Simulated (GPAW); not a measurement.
# BiClO (P4/nmm) in GPAW: single point with PBEsol

Aim: the single point of BiClO with PBEsol.

All numbers are computed with GPAW 26.7.0; they aren't measurements. Logs are shortened: lines on timing, memory, paths and dates and some standing lists are left out, and cuts for length are marked. The log counts tension as positive stress, the text compression.

## 1. The structure

The structure is tetragonal, space group P4/nmm (No. 129). The conventional cell has a = 3.886 Å, b = 3.886 Å, c = 7.349 Å, α = 90.00°, β = 90.00°, γ = 90.00°. Around Bi (site symmetry 4mm) lie 4 O at 2.31 Å. Cl (site symmetry 4mm) is surrounded by 5 Bi at 3.06 to 3.50 Å and 4 O at 3.24 Å and 4 Cl at 3.50 Å. O (site symmetry -4m2) has 4 Bi at 2.31 Å as nearest neighbours.

## 2. Single point, PBEsol

Input file run.py:

```python
from ase import Atoms
from ase.dft.bandgap import bandgap
from ase.io import write
from ase.units import GPa
from gpaw import GPAW, PW, setup_paths

setup_paths.insert(0, '.')

atoms = Atoms(['Bi', 'Bi', 'Cl', 'Cl', 'O', 'O'],
              cell=[[3.88551, 0.0, 0.0],
                    [0.0, 3.88551, 0.0],
                    [0.0, 0.0, 7.3489]],
              scaled_positions=[[0.0, 0.5, 0.67096],
                                [0.5, 0.0, 0.32904],
                                [0.5, 0.0, 0.8528],
                                [0.0, 0.5, 0.1472],
                                [0.5, 0.5, 0.5],
                                [0.0, 0.0, 0.5]],
              pbc=True)

calc = GPAW(mode=PW(600),
            xc='PBEsol',
            kpts={'size': (6, 6, 3), 'gamma': True},
            occupations={'name': 'fermi-dirac', 'width': 0.05},
            nbands=45,
            maxiter=120,
            txt='gpaw.txt')
atoms.calc = calc
energy = atoms.get_potential_energy()
forces = atoms.get_forces()
stress = atoms.get_stress()
calc.write('gs.gpw')
write('result.traj', atoms)
print(f'Energy: {energy:.6f} eV')
print('Forces (eV/A):')
print(forces.round(4))
print('Stress (GPa):', (stress / GPa).round(3))
print('Fermi level:', round(calc.get_fermi_level(), 4), 'eV')
print(f'Gap: {bandgap(calc)[0]:.4f} eV, direct: {bandgap(calc, direct=True)[0]:.4f} eV')
```

Potentials or basis: PAW data sets generated in the run's folder for this functional, pw.

Command:

```sh
$ gpaw-setup -f PBEsol Bi Cl O
$ OMP_NUM_THREADS=1 python run.py
```

gpaw.txt:

```text
__  _  _
 | _ |_)|_||  |
 |__||  | ||/\| - 26.7.0

Input parameters:
  mode=PW(ecut=600.0),
  kpts=MonkhorstPack(size=(6, 6, 3), gamma=True),
  maxiter=120,
  nbands=45,
  occupations=Occupations(name='fermi-dirac', width=0.05),
  xc=XC(name='PBEsol')

Diagonalizing LCAO Hamiltonian
Converting LCAO to pw mode
   .---------.
  /|         |
 * |         |
 | |  Cl     |
 |Bi         |
 | |         |
 | |   O     |
 O |         |
 | |  Bi     |
 |Cl---------.
 |/         /
 *---------*

Atoms  # Å, Bohr magnetons
|   | symbol |        x |        y |        z |    initial magnetic moments |
|---|--------|----------|----------|----------|-----------------------------|
| 0 |     Bi | 0.000000 | 1.942755 | 4.930818 | ( 0.0000,  0.0000,  0.0000) |
| 1 |     Bi | 1.942755 | 0.000000 | 2.418082 | ( 0.0000,  0.0000,  0.0000) |
| 2 |     Cl | 1.942755 | 0.000000 | 6.267142 | ( 0.0000,  0.0000,  0.0000) |
| 3 |     Cl | 0.000000 | 1.942755 | 1.081758 | ( 0.0000,  0.0000,  0.0000) |
| 4 |      O | 1.942755 | 1.942755 | 3.674450 | ( 0.0000,  0.0000,  0.0000) |
| 5 |      O | 0.000000 | 0.000000 | 3.674450 | ( 0.0000,  0.0000,  0.0000) |

Unit cell  # Å
| periodic |        x |        y |        z |  lengths |    angles |
|----------|----------|----------|----------|----------|-----------|
|      yes | 3.885510 | 0.000000 | 0.000000 | 3.885510 | 90.000000 |
|      yes | 0.000000 | 3.885510 | 0.000000 | 3.885510 | 90.000000 |
|      yes | 0.000000 | 0.000000 | 7.348900 | 7.348900 | 90.000000 |

Number of symmetries: 8
Symmetry operations  # r_c * U_cc + t_c -> r_c
|   | kind |            matrix            |
|---|------|------------------------------|
| 0 |  E   |  1, 0, 0,  0, 1, 0,  0, 0, 1 |
| 1 |  σ   |  1, 0, 0,  0,-1, 0,  0, 0, 1 |
| 2 |  C2  |  0, 1, 0,  1, 0, 0,  0, 0,-1 |
| 3 |  S4  |  0, 1, 0, -1, 0, 0,  0, 0,-1 |
| 4 |  S4  |  0,-1, 0,  1, 0, 0,  0, 0,-1 |
| 5 |  C2  |  0,-1, 0, -1, 0, 0,  0, 0,-1 |
| 6 |  σ   | -1, 0, 0,  0, 1, 0,  0, 0, 1 |
| 7 |  C2  | -1, 0, 0,  0,-1, 0,  0, 0, 1 |

BZ-sampling:
  Number of BZ points: 108
  Number of IBZ points: 20

  Monkhorst-Pack size: [6, 6, 3]
  Monkhorst-Pack shift: [0.08333333333333333, 0.08333333333333333, 0.0]

K-points  # in reciprocal-cell coordinates
|     |                                coordinates |     weight |
|-----|--------------------------------------------|------------|
|   0 | (  0.00000000,   0.00000000,   0.00000000) | 0.00925926 |
|   1 | (  0.00000000,   0.00000000,   0.33333333) | 0.01851852 |
|   2 | (  0.16666667,   0.00000000,   0.00000000) | 0.03703704 |
|   3 | (  0.16666667,   0.00000000,   0.33333333) | 0.07407407 |
|   4 | (  0.16666667,   0.16666667,   0.00000000) | 0.03703704 |
|   5 | (  0.16666667,   0.16666667,   0.33333333) | 0.07407407 |
|   6 | (  0.33333333,   0.00000000,   0.00000000) | 0.03703704 |
|   7 | (  0.33333333,   0.00000000,   0.33333333) | 0.07407407 |
|   8 | (  0.33333333,   0.16666667,   0.00000000) | 0.07407407 |
|   9 | (  0.33333333,   0.16666667,   0.33333333) | 0.14814815 |
| ... |                                            |            |
|  19 | (  0.50000000,   0.50000000,   0.33333333) | 0.01851852 |

Plane wave coefficients: 3733
Cutoff: 600.0 eV

Spin-components: 1 (collinear spins)
Bands:           45
Projectors:      32
Spin-degeneracy: 2
Datatype:        complex128

Parallelization:
  kpt:    1
  domain: 1
  band:   1

Density:
  Valence electrons: 56.0
  Components: 1
  Grid points: [24 24 42]
  Charge: 0.0  # |e|

Potential:
  Grid points: [24 24 42]

species:
  Bi:
    name:    Bismuth
    Z:       83.0
    valence: 15
    core:    68
    charge:  0.0  # [|e|]
    compensation charges:
      type: gauss
      rc: 0.38  # [Å]
      lmax: 2
    cutoffs:
      filter: 2.23  # [Å]
      core: 2.33  # [Å]
    projectors
    | kind |    occ | energy [eV] | rcut [Å] |
    |------|--------|-------------|----------|
    |   6s |  2.000 |     -14.443 |    1.286 |
    |   6p |  3.000 |      -4.606 |    1.275 |
    |   5d | 10.000 |     -27.097 |    1.349 |
    |    s |        |      12.769 |    1.286 |
    |    p |        |      22.605 |    1.275 |
    |    d |        |       0.114 |    1.349 |

    Using partial waves for Bi as LCAO basis

  Cl:
    name:    Chlorine
    Z:       17.0
    valence: 7
    core:    10
    charge:  0.0  # [|e|]
    compensation charges:
      type: gauss
      rc: 0.25  # [Å]
      lmax: 2
    cutoffs:
      filter: 1.40  # [Å]
      core: 1.49  # [Å]
    projectors
    | kind |    occ | energy [eV] | rcut [Å] |
    |------|--------|-------------|----------|
    |   3s |  2.000 |     -20.615 |    0.794 |
    |   3p |  5.000 |      -8.561 |    0.794 |
    |    s |        |       6.597 |    0.794 |
    |    p |        |      18.651 |    0.794 |
    |    d |        |       0.000 |    0.794 |

    Using partial waves for Cl as LCAO basis

  O:
    name:    Oxygen
    Z:       8.0
    valence: 6
    core:    2
    charge:  0.0  # [|e|]
    compensation charges:
      type: gauss
      rc: 0.21  # [Å]
      lmax: 2
    cutoffs:
      filter: 1.17  # [Å]
      core: 0.83  # [Å]
    projectors
    | kind |    occ | energy [eV] | rcut [Å] |
    |------|--------|-------------|----------|
    |   2s |  2.000 |     -23.808 |    0.688 |
    |   2p |  4.000 |      -8.972 |    0.598 |
    |    s |        |       3.404 |    0.688 |
    |    p |        |      18.239 |    0.598 |
    |    d |        |       0.000 |    0.619 |

    Using partial waves for O as LCAO basis

Reference energy: -1198527.934707  # eV

eigensolver:
  PPCG
  Converge bands: occupied
  niter=2

density mixing:
  MSR1-Mixer
  Pratt-step length: 0.05
  Maximum mixing coefficient: 0.75
  Old densities: 10
  SVD Regularization: 0.005
  Good broyden scale: 1.0
  Trust region scale: 1.0
  Backstep threshold: 4.0
  History deletion threshold: 6.0
  Fourier metric: weight=20.0, sigma=0.015

occupation numbers:
  Fermi-Dirac:
    width: 0.0500  # eV

poisson solver:
  ecut: 4800.0  # eV

xc functional:
  name: PBEsol with 2 nearest neighbor stencil

convergence criteria:
- Maximum [total energy] change in last 3 cyles: 0.0005 eV / valence electron
- Maximum integral of absolute [dens]ity change: 0.0001 electrons / valence electron
- Maximum integral of absolute [eigenst]ate change: 4e-08 eV^2 / valence electron
maximum number of iterations: 120

SCF iterations
|iter     | |      energy | eigst |  dens |
|---------|-|-------------|-------|-------|
|iter:   1| |  -36.425896 | +0.09 |       |
|iter:   2| |  -35.372976 | -1.75 | -1.01 |
|iter:   3| |  -32.820733 | -1.48 | -1.07 |
|iter:   4| |  -32.730095 | -2.60 | -1.53 |
|iter:   5| |  -32.692421 | -3.28 | -1.76 |
|iter:   6| |  -32.690815 | -3.72 | -2.03 |
|iter:   7| |  -32.690853c| -5.16 | -2.93 |
|iter:   8| |  -32.690909c| -5.83 | -3.43 |
|iter:   9| |  -32.690907c| -6.64 | -3.94 |
|iter:  10| |  -32.690909c| -7.39 | -4.40c|
|iter:  11| |  -32.690909c| -7.83c| -4.82c|

Converged in 11 steps
Energy contributions relative to reference atoms: (reference = -1198527.934707)

Energy contributions:
  Kinetic:          64.987919
  Coulomb:         -61.225368
  Zero:             -2.929799
  External:          0.000000
  Xc:              -33.523661
  Entropy:          -0.000000
  Spinorbit:         0.000000
  ----------------------------
  Free energy:     -32.690909
  Extrapolated:    -32.690909

dipole moment: (-40.612031, -40.612031, 0.000014)  # |e|*Ang

Fermi level: 6.074
Eigenvalues  # (at kpt = [0.000, 0.000, 0.000])
| band index |      eig [eV] | occ [0-2] |
|------------|---------------|-----------|
|          0 |       -17.091 |     2.000 |
|        ... |               |           |
|         20 |         3.381 |     2.000 |
|         21 |         3.381 |     2.000 |
|         22 |         3.476 |     2.000 |
|         23 |         3.476 |     2.000 |
|         24 |         3.861 |     2.000 |
|         25 |         3.861 |     2.000 |
[... 8 lines left out ...]
|         34 |        12.151 |     0.000 |
|         35 |        14.012 |     0.000 |
|        ... |               |           |
|         44 |        19.127 |     0.000 |

Gap: 2.658 eV
Transition (v -> c):
  (s=0, k=7, n=27, [0.33, 0.00, 0.33]) -> (s=0, k=1, n=28, [0.00, 0.00, 0.33])
Direct/indirect transitions are different
Direct gap: 3.051 eV
Transition at: (s=0, k=1, n=27, [0.00, 0.00, 0.33])

Forces  # eV/Ang
|       x |       y |        z |
|---------|---------|----------|
| 0.00000 | 0.00000 |  0.07418 |  # Bi   0
| 0.00000 | 0.00000 | -0.07418 |  # Bi   1
| 0.00000 | 0.00000 | -0.09048 |  # Cl   2
| 0.00000 | 0.00000 |  0.09048 |  # Cl   3
| 0.00000 | 0.00000 |  0.00000 |  # O    4
| 0.00000 | 0.00000 |  0.00000 |  # O    5

Stress tensor  # eV/Ang^3
|         x |        y |         z |
|-----------|----------|-----------|
|  0.014195 | 0.000000 | -0.000000 |
|  0.000000 | 0.014195 |  0.000000 |
| -0.000000 | 0.000000 |  0.012266 |

# Writing to gs.gpw (mode='')
```

stdout:

```text
Energy: -32.690909 eV
Forces (eV/A):
[[ 0.      0.      0.0742]
 [ 0.      0.     -0.0742]
 [ 0.      0.     -0.0905]
 [ 0.      0.      0.0905]
 [ 0.      0.      0.    ]
 [ 0.      0.      0.    ]]
Stress (GPa): [ 2.274  2.274  1.965  0.    -0.     0.   ]
Fermi level: 6.074 eV
Gap: 2.6583 eV, direct: 3.0515 eV
```

Wall time 85 s (1 thread of Arm Neoverse V1, shared host); peak memory 0.24 GiB.

Results:

- Free energy: -32.6909 eV
- Pressure: -2.2 GPa
- Largest force: 0.090 eV/Å
- Band gap on the k mesh: 2.66 eV, indirect (least direct gap 3.05 eV)

Forces in eV/Å, atoms in the order of the input:
```
Bi   0.000  0.000  0.074
Bi   0.000  0.000 -0.074
Cl   0.000  0.000 -0.090
Cl   0.000  0.000  0.090
O    0.000  0.000  0.000
O    0.000  0.000  0.000
```

Stress tensor (GPa, compression positive):
```
-2.27  0.00  0.00
 0.00 -2.27  0.00
 0.00  0.00 -1.97
```

Caveat: the cutoff is short for stress and forces, so pressures can be off by a GPa or more; spin-orbit coupling is left out, which as a rule narrows the gap of such compounds by several tenths of an eV; an odd mesh through Γ misses points on the zone boundary, where band edges often lie.
